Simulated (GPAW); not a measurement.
**Pd: relaxation of cell and atoms with PBEsol**

Crystal: Pd.

```
Pd
1.0
     2.78367    0.00000    0.00000
    -1.39183    2.41072    0.00000
     0.00000    0.00000    4.62889
Pd
2
Cartesian
  0.0000 1.6071 1.1572
  1.3918 0.8036 3.4717
```

This isn't the form of Pd at room conditions, which is fcc.

```json
{"Program": "GPAW 26.7.0", "Task": "relaxation of cell and atoms", "Functional": "PBEsol", "Potentials or basis": "PAW data sets generated in the run's folder for this functional", "Cutoff": "600 eV", "Basis": "pw", "k mesh": "8 × 8 × 4", "Occupations": "fermi-dirac, width 0.05 eV", "Spin": "no spin polarisation", "Target pressure": "5 GPa", "Maxiter": "150", "Optimizer": "BFGS", "Fmax": "0.02 eV/Å", "Max steps": "60", "Convergence": "density=1e-05 forces=0.0001"}
```

```
Relaxed volume                                         : 14.33 Å³/atom
Relaxed cell                                           : a = 2.709 Å, b = 2.709 Å, c = 4.511 Å, α = 90.00°, β = 90.00°, γ = 120.00°
Space group after relaxing (to 0.05 Å)                 : P6_3/mmc (No. 194)
Energy change on relaxing (the enthalpy is what falls) : -24.8 meV/atom
Ionic steps                                            : 4
Pressure after relaxing                                : 4.8 GPa
Band gap on the k mesh                                 : none (metal or under the smearing width)
```

Stress tensor (GPa, compression positive):
```
4.79 0.00 0.00
0.00 4.79 0.00
0.00 0.00 4.97
```

Step by step:
| step | energy change (eV) | largest force (eV/Å) | pressure (GPa) | volume (Å³) |
| --- | --- | --- | --- | --- |
| 1 | 0.0000 | 0.0000 | -9.86 | 31.06 |
| 2 | -0.0452 | 0.0000 | -4.99 | 30.12 |
| 3 | -0.0411 | 0.0000 | 6.80 | 28.43 |
| 4 | -0.0496 | 0.0000 | 4.85 | 28.67 |

Final structure:
```
Pd
1.0
     2.70902    0.00000    0.00000
    -1.35451    2.34608    0.00000
     0.00000    0.00000    4.51059
Pd
2
Direct
  0.33333 0.66667 0.25000
  0.66667 0.33333 0.75000
```

Levels at points of the mesh, in eV from the Fermi level:
```tsv
k point	band 12	band 13	band 14	band 15	band 16	band 17	band 18	band 19	band 20	band 21
(0.00, 0.00, 0.00)	-2.54	-2.54	-1.78	-1.78	-0.26	-0.26	0.64	7.18	17.31	19.08
(0.00, 0.00, 0.50)	-2.96	-2.96	-2.96	-0.75	-0.75	-0.75	-0.75	14.39	14.39	17.99
(0.50, 0.50, 0.00)	-2.30	-1.94	0.00	0.03	0.21	2.59	4.63	9.88	10.18	13.42
(0.50, 0.50, 0.50)	-1.65	-0.53	-0.53	0.13	0.13	2.55	2.55	8.47	8.47	16.75
```

It took 87 s on 1 thread of Intel(R) Xeon(R) Platinum 8375C CPU @ 2.90GHz (Ice Lake) (shared host), peak memory 0.19 GiB.

Caveat: the real-space grid changes only in steps as the cell moves.
